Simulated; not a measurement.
# ThTi2O6 (C2/m): further runs, part 2 of 2

The steps go on from the part before.

## 3. Band structure, PBE+D3(BJ)-ATM, non-collinear spin, ferrimagnetic start, spin-orbit coupling (volume scaled by 1.25)

Input file input.yaml:

```yaml
crystal:
  lattice:
    - [5.2902143814, -2.0596395637, 0.0]
    - [5.2902143814, 2.0596395637, 0.0]
    - [-3.6559921748, 0.0, 6.6392415604]
  atoms:
    - { symbol: Th, position: [0.0, 0.0, 0.0] }
    - { symbol: Ti, position: [0.178, 0.178, 0.6055], spin: 0.999, spin_axis: [0.577, 0.577, 0.577] }
    - { symbol: Ti, position: [0.822, 0.822, 0.3945], spin: 0.501, spin_axis: [-0.289, -0.289, -0.289] }
    - { symbol: O, position: [0.34, 0.34, 0.883] }
    - { symbol: O, position: [0.66, 0.66, 0.117] }
    - { symbol: O, position: [0.026, 0.026, 0.686] }
    - { symbol: O, position: [0.974, 0.974, 0.314] }
    - { symbol: O, position: [0.702, 0.702, 0.589] }
    - { symbol: O, position: [0.298, 0.298, 0.411] }
hamiltonian:
  xc: pbe
  pseudopotentials: { kind: paw_fr }
  dispersion: d3bjatm
magnetization:
  noncollinear: true
  spin_orbit: true
kpoints:
  mp_grid: { grid: [8, 8, 5] }
  band_path:
    path:
      - [[0.0, 0.0, 0.5], [0.0, 0.0, 0.0], [0.0, -0.5, 0.0]]
      - [[0.0, -0.5, 0.5], [0.0, 0.0, 0.0], [0.5, 0.5, -0.5]]
      - [[0.5, 0.5, 0.0], [0.0, 0.0, 0.0], [0.5, 0.0, -0.5]]
      - [[0.5, 0.0, 0.0], [0.0, 0.0, 0.0]]
    npoints: 10
scf:
  occupations: { method: fixed }
  n_extra_bands: 22
output:
  forces: true
  stress: true
  eigenvalues: true
  fatbands: false
```

Potentials or basis: built-in PAW.

The run is started by

```console
$ dft run input.yaml --threads 4 --pin off --max-ram 10240MiB --backend cpu --events-out ev --progress --plain --runs-dir out
```

What it wrote:

```text
Warning: output.stress: scf.convergence.dr2_threshold = 1e-7 eV (the SCF's general default) is looser than the 9e-10 eV advised for a printed stress (1e-10 eV for each atom of the cell: 9). What an SCF threshold leaves in a stress goes as its square root, and in the free energy as the threshold itself, and one threshold admits the most on a small cell: of the crystals measured, under no hybrid functional and no lock of the moments, on runs that ended without the residual-converged pass, on stresses that held no estimate of that error, the worst erred by over 100 MPa in a component at 1e-7 eV an atom and by under 5 at 1e-10. Set scf.convergence.dr2_threshold to 9e-10 eV or tighter. The threshold is an SCF's pass mark: one that does not reach it within its budget of iterations ends unconverged, or closes short of it on a stop that the run arms, and scf.convergence.dr2_threshold's page says what that costs each kind of run
Warning: RAYON_NUM_THREADS=4 ignored (pool sized by the plan → 4); use --threads N
[... 106 lines left out ...]
  k-point 1: bands = ["-51.0175", "-51.0175", "-51.0069", "-51.0069", "-32.1478", "-32.1478", "-27.6407", "-27.6407", "-27.6032", "-27.6032", "-26.9950", "-26.9950", "-26.9579", "-26.9579", "-26.9523", "-26.9523", "-26.9198", "-26.9198", "-15.8831", "-15.8831", "-10.7647", "-10.7647", "-10.4685", "-10.4685", "-10.1523", "-10.1523", "-9.9850", "-9.9850", "-9.8800", "-9.8800", "-9.8535", "-9.8535", "-7.7495", "-7.7495", "-7.3303", "-7.3303", "2.5486", "2.5486", "2.7081", "2.7081", "2.8927", "2.8927", "2.9413", "2.9413", "3.3999", "3.3999", "3.4697", "3.4697", "3.5204", "3.5204", "3.6398", "3.6398", "4.1832", "4.1832", "4.2899", "4.2899", "4.4985", "4.4985", "4.8044", "4.8044", "4.9653", "4.9653", "5.0212", "5.0212", "5.2312", "5.2312", "5.3041", "5.3041", "5.3456", "5.3456", "5.4966", "5.4966", "8.3030", "8.3030", "8.4557", "8.4557", "8.6792", "8.6792", "8.7666", "8.7666", "8.7850", "8.7850", "9.0147", "9.0147", "9.4354", "9.4354", "9.6438", "9.6438", "9.7615", "9.7615", "9.8410", "9.8410", "9.9909", "9.9909"]
  k-point 2: bands = ["-51.0175", "-51.0175", "-51.0069", "-51.0069", "-32.1478", "-32.1478", "-27.6407", "-27.6407", "-27.6031", "-27.6031", "-26.9950", "-26.9950", "-26.9579", "-26.9579", "-26.9522", "-26.9522", "-26.9198", "-26.9198", "-15.8841", "-15.8841", "-10.8452", "-10.8452", "-10.3397", "-10.3397", "-10.2345", "-10.2345", "-9.9681", "-9.9681", "-9.8864", "-9.8864", "-9.7900", "-9.7900", "-7.7813", "-7.7813", "-7.3531", "-7.3531", "2.4912", "2.4912", "2.9663", "2.9663", "3.0006", "3.0006", "3.0439", "3.0439", "3.2843", "3.2843", "3.3914", "3.3914", "3.4793", "3.4793", "3.8880", "3.8880", "3.9616", "3.9616", "4.4146", "4.4146", "4.4513", "4.4513", "4.7539", "4.7539", "4.8975", "4.8975", "4.9045", "4.9045", "5.0072", "5.0072", "5.3048", "5.3048", "5.4031", "5.4031", "5.4386", "5.4386", "8.2703", "8.2703", "8.4990", "8.4990", "8.6762", "8.6762", "8.7763", "8.7763", "8.8267", "8.8267", "9.0151", "9.0151", "9.4530", "9.4530", "9.6685", "9.6685", "9.7472", "9.7472", "9.8381", "9.8381", "9.9797", "9.9797"]
  k-point 319: bands = ["-51.0171", "-51.0171", "-51.0073", "-51.0073", "-32.1478", "-32.1478", "-27.6394", "-27.6394", "-27.6046", "-27.6046", "-26.9934", "-26.9934", "-26.9614", "-26.9614", "-26.9490", "-26.9490", "-26.9211", "-26.9211", "-15.8839", "-15.8839", "-10.7959", "-10.7959", "-10.3607", "-10.3607", "-10.2278", "-10.2278", "-9.9760", "-9.9760", "-9.8871", "-9.8871", "-9.8602", "-9.8602", "-7.7494", "-7.7494", "-7.3232", "-7.3232", "2.4833", "2.4833", "2.6975", "2.6975", "2.9581", "2.9581", "2.9883", "2.9883", "3.3310", "3.3310", "3.3832", "3.3832", "3.4776", "3.4776", "3.8903", "3.8903", "4.2450", "4.2450", "4.3526", "4.3526", "4.4962", "4.4962", "4.6724", "4.6724", "4.9226", "4.9226", "5.0145", "5.0145", "5.1827", "5.1827", "5.2877", "5.2877", "5.3802", "5.3802", "5.4090", "5.4090", "8.2514", "8.2514", "8.4794", "8.4794", "8.6871", "8.6871", "8.8051", "8.8051", "8.8243", "8.8243", "8.9990", "8.9990", "9.4385", "9.4385", "9.6084", "9.6084", "9.7685", "9.7685", "9.8693", "9.8693", "10.0331", "10.0331"]
```

bands.tsv:

```text
[... 75 lines left out ...]
```

Run time: 14 min. Hardware: 4 threads of Arm Neoverse V1, shared host; peak memory 6.3 GiB.

What came out:

```
Free energy             : -21724.9998 eV
Pressure                : -26.4 GPa
Largest force           : 1.464 eV/Å
Band gap on the k mesh  : 2.50 eV, indirect (least direct gap 2.67 eV)
Band gap along the path : 2.48 eV, indirect (least direct gap 2.67 eV)
Net moment              : 0.00 μB per cell
Absolute moment         : 0.00 μB per cell
```

Forces on the atoms (eV/Å):
```
Th   0.000  0.000  0.000
Ti  -1.320  0.000  0.632
Ti   1.320  0.000 -0.632
O    1.126  0.000 -0.626
O   -1.126  0.000  0.626
O    0.113  0.000  0.218
O   -0.113  0.000 -0.218
O    1.261  0.000 -0.276
O   -1.261  0.000  0.276
```

Levels at the corners of the path, in eV from the valence-band top:
```csv
point,band 68,band 69,band 70,band 71,band 72,band 73,band 74,band 75,band 76,band 77
X,-0.43,-0.34,-0.34,-0.29,-0.29,2.53,2.53,2.77,2.77,2.94
Γ,-0.48,-0.38,-0.38,-0.09,-0.09,2.60,2.60,2.67,2.67,2.95
Y,-0.37,-0.17,-0.17,-0.06,-0.06,2.87,2.87,2.91,2.91,3.18
L,-0.62,-0.11,-0.11,-0.08,-0.08,2.95,2.95,2.99,2.99,3.16
Γ,-0.48,-0.38,-0.38,-0.09,-0.09,2.60,2.60,2.67,2.67,2.95
Z,-0.48,-0.42,-0.42,-0.29,-0.29,2.51,2.51,2.57,2.57,3.01
N,-0.55,-0.31,-0.31,-0.13,-0.13,2.54,2.54,2.65,2.65,2.93
Γ,-0.48,-0.38,-0.38,-0.09,-0.09,2.60,2.60,2.67,2.67,2.95
M,-0.62,-0.11,-0.11,-0.08,-0.08,2.95,2.95,2.99,2.99,3.16
R,-0.37,-0.17,-0.17,-0.06,-0.06,2.87,2.87,2.91,2.91,3.18
Γ,-0.48,-0.38,-0.38,-0.09,-0.09,2.60,2.60,2.67,2.67,2.95
```

Moments on the atoms (μB; x, y, z):
```
Th  0.00 0.00 0.00
Ti  0.00 0.00 0.00
Ti  0.00 0.00 0.00
O   0.00 0.00 0.00
O   0.00 0.00 0.00
O   0.00 0.00 0.00
O   0.00 0.00 0.00
O   0.00 0.00 0.00
O   0.00 0.00 0.00
```

Caveat: the pressure holds a Pulay correction of +0.5 GPa for the finite cutoff; the starting moments weren't kept; the thresholds are loose for stress.

## 4. Density of states, PBE

Input file input.yaml:

```yaml
crystal:
  lattice:
    - [4.911, -1.912, 0.0]
    - [4.911, 1.912, 0.0]
    - [-3.3939224909, 0.0, 6.1633258981]
  atoms:
    - { symbol: Th, position: [0.0, 0.0, 0.0] }
    - { symbol: Ti, position: [0.178, 0.178, 0.6055] }
    - { symbol: Ti, position: [0.822, 0.822, 0.3945] }
    - { symbol: O, position: [0.34, 0.34, 0.883] }
    - { symbol: O, position: [0.66, 0.66, 0.117] }
    - { symbol: O, position: [0.026, 0.026, 0.686] }
    - { symbol: O, position: [0.974, 0.974, 0.314] }
    - { symbol: O, position: [0.702, 0.702, 0.589] }
    - { symbol: O, position: [0.298, 0.298, 0.411] }
hamiltonian:
  xc: pbe
  pseudopotentials: { kind: paw, core: large }
kpoints:
  mp_grid: { grid: [8, 8, 5] }
scf:
  occupations: { method: fixed }
  n_extra_bands: 22
output:
  forces: true
  stress: true
  eigenvalues: true
  dos: { projected: false, de: 0.05, nscf_kmesh: { grid: [12, 12, 8] } }
```

Potentials or basis: built-in PAW.

The run is started by

```console
$ dft run input.yaml --threads 4 --pin off --max-ram 10240MiB --backend cpu --events-out ev --progress --plain --runs-dir out
```

What it wrote:

```text
Warning: of Th, Ti the run reads no dataset of the core that `hamiltonian.pseudopotentials.core` asks for: this build lists none beside the file that it uses, or the input names that file
[... 80 lines left out ...]
  k-point 2: bands = ["-47.4285", "-47.3959", "-28.2579", "-23.8814", "-23.7457", "-23.7403", "-23.6850", "-23.6357", "-23.6345", "-9.3403", "-8.7723", "-8.1091", "-7.9444", "-7.7071", "-7.4723", "-6.1888", "-5.1624", "-4.5819", "4.4330", "4.9673", "4.9996", "5.0959", "5.4420", "5.6138", "5.8626", "6.2802", "6.3397", "6.6261", "6.8631", "7.0553", "7.3931", "7.6438", "7.6625", "7.7967", "7.9789", "8.1227", "11.7525", "12.1144", "12.3186", "12.4520", "12.5331", "12.7714", "13.5971", "13.7707", "13.7887", "14.0571", "14.1573", "14.2416", "14.4977", "14.7294", "14.9110", "15.0297", "15.1712", "15.6570", "15.7056", "16.1986", "16.6383", "17.7953"]
  k-point 92: bands = ["-47.4144", "-47.4099", "-28.2567", "-23.8614", "-23.7944", "-23.6962", "-23.6895", "-23.6603", "-23.6245", "-9.2139", "-8.7680", "-8.3195", "-7.8479", "-7.7415", "-7.4899", "-6.1965", "-5.1683", "-4.5624", "4.4648", "4.8381", "5.0016", "5.2241", "5.5437", "5.9167", "6.0121", "6.3118", "6.6768", "6.7066", "6.8457", "6.9712", "7.2130", "7.3461", "7.4348", "7.7789", "7.9919", "8.0196", "11.7135", "11.8043", "12.4431", "12.4710", "12.4773", "12.8010", "13.4837", "13.7500", "13.7613", "13.9872", "14.1955", "14.2278", "14.3749", "14.7133", "14.8761", "15.0649", "15.4004", "15.7806", "16.0840", "16.1127", "17.6197", "18.0536"]
```

Run time: 23 s. Hardware: 4 threads of Arm Neoverse V1, shared host; peak memory 1.2 GiB.

Results:

```yaml
Free_energy: -21652.4188 eV
Pressure: 4.5 GPa
Largest_force: 1.495 eV/Å
Band_gap_on_the_k_mesh: 3.18 eV, indirect (least direct gap 3.34 eV)
```

Forces on the atoms (eV/Å):
```
Th   0.000  0.000  0.000
Ti  -0.744  0.000 -0.728
Ti   0.744  0.000  0.728
O    0.862  0.000  1.172
O   -0.862  0.000 -1.172
O   -1.042  0.000  1.073
O    1.042  0.000 -1.073
O    1.260  0.000 -0.233
O   -1.260  0.000  0.233
```

States per cell in windows of 1 eV (zero at the valence-band top; states under -8 eV left out):
```tsv
from (eV)	total
-8.0	0.00
-7.0	0.00
-6.0	0.00
-5.0	0.98
-4.0	10.18
-3.0	7.56
-2.0	7.88
-1.0	9.35
0.0	0.05
1.0	0.00
2.0	0.00
3.0	5.67
4.0	6.37
5.0	12.07
6.0	8.90
7.0	6.42
```

Caveat: odd divisions of the mesh miss points on the zone boundary, where band edges often lie, so the gap on the mesh can be too wide; the pressure holds a Pulay correction of +0.6 GPa for the finite cutoff; spin-orbit coupling is left out, which moves the levels of the heavy elements; forces of over 1 eV/Å show positions far from the minimum, so gaps and moduli don't describe the material at rest.

## 5. The reference run

An earlier run on the cell as given: functional PBE; potentials or basis built-in PAW; cutoff 420 eV (not typed: the program's choice for these potentials); k mesh 8 × 8 × 5; occupations fermi-dirac, width 0.05 eV; no spin polarisation.

- Pressure: 4.5 GPa
- Largest force: 1.495 eV/Å
- Band gap on the k mesh: 3.18 eV, indirect (least direct gap 3.34 eV)

## 6. The runs side by side

| task | level | spin | cell | smearing | points for each segment of the path | gap on the mesh (eV) | pressure (GPa) | largest force (eV/Å) |
| --- | --- | --- | --- | --- | --- | --- | --- | --- |
| density of states | PBE | off | as given | fixed | - | 3.18 | 4.5 | 1.50 |
| band structure | PBE+D3(BJ)-ATM | non-collinear, ferrimagnetic start, SOC | volume scaled by 1.25 | fixed | 10 | 2.50 | -26.4 | 1.46 |
| single point | PBE | off | as given | fermi-dirac 0.05 eV | - | 3.18 | 4.5 | 1.50 |

Alike in all rows: potentials or basis built-in PAW; k mesh 8 × 8 × 5; cutoff (eV) 420.

Caveats: odd divisions of the mesh miss points on the zone boundary, where band edges often lie, so the gap on the mesh can be too wide (some runs); spin-orbit coupling is left out, which moves the levels of the heavy elements (some runs); forces of over 1 eV/Å show positions far from the minimum, so gaps and moduli don't describe the material at rest (some runs); the starting moments weren't kept (some runs); the thresholds are loose for stress (some runs).

Absolute energies hang on the potentials; compare differences alone.
